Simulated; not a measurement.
## MgO2: relaxation of cell and atoms with PBEsol

The system is MgO2.

```xyz
3
Lattice="1.6048 0.9265 3.4940 -1.6048 0.9265 3.4940 0.0000 -1.8530 3.4940" Properties=species:S:1:pos:R:3 pbc="T T T"
Mg    0.0000    0.0000    0.0000
O     0.0000    0.0000    5.9874
O     0.0000    0.0000    4.4945
```

The cell comes from a database or a generator and needn't be the stable form of this composition.

```yaml
Program: an electronic-structure code
Task: relaxation of cell and atoms
Functional: PBEsol
Potentials_or_basis: all-electron LAPW, scalar-relativistic
Basis_error_allowed: 0.002 eV/atom
k_mesh: 10 × 10 × 10
Occupations: fermi-dirac, width 0.05 eV
Spin: no spin polarisation
Target_pressure: 5 GPa
```

```json
{"Relaxed volume": "9.66 Å³/atom", "Relaxed cell": "a = 3.878 Å, b = 3.878 Å, c = 3.878 Å, α = 47.47°, β = 47.47°, γ = 47.47°", "Space group after relaxing (to 0.05 Å)": "R-3m (No. 166)", "Energy change on relaxing (the enthalpy is what falls)": "-0.6 meV/atom", "Ionic steps": "6", "Pressure after relaxing": "5.0 GPa", "Band gap on the k mesh": "2.59 eV"}
```

Step by step:
| step | energy change (eV) | largest force (eV/Å) | volume (Å³) |
| --- | --- | --- | --- |
| 1 | 0.0000 | 0.2999 | 31.17 |
| 2 | -0.0170 | 0.1552 | 30.11 |
| 3 | 0.0038 | 0.0503 | 28.81 |
| 4 | -0.0019 | 0.0036 | 28.98 |
| 5 | -0.0017 | 0.0014 | 28.97 |
| 6 | -0.0017 | 0.0014 | 28.97 |

Final structure:
```
Mg O
1.0
     1.56076    0.90110    3.43349
    -1.56076    0.90110    3.43349
     0.00000   -1.80221    3.43349
Mg O
1 2
Direct
  0.00000 0.00000 0.00000
  0.57086 0.57086 0.57086
  0.42914 0.42914 0.42914
```

Wall time 58 s on 2 threads of Intel(R) Xeon(R) Platinum 8259CL CPU @ 2.50GHz (Skylake/Cascade Lake), on a shared host, peak memory 0.64 GiB.

A k mesh can miss the band edges. As with any semilocal functional, this PBEsol gap is likely too small.
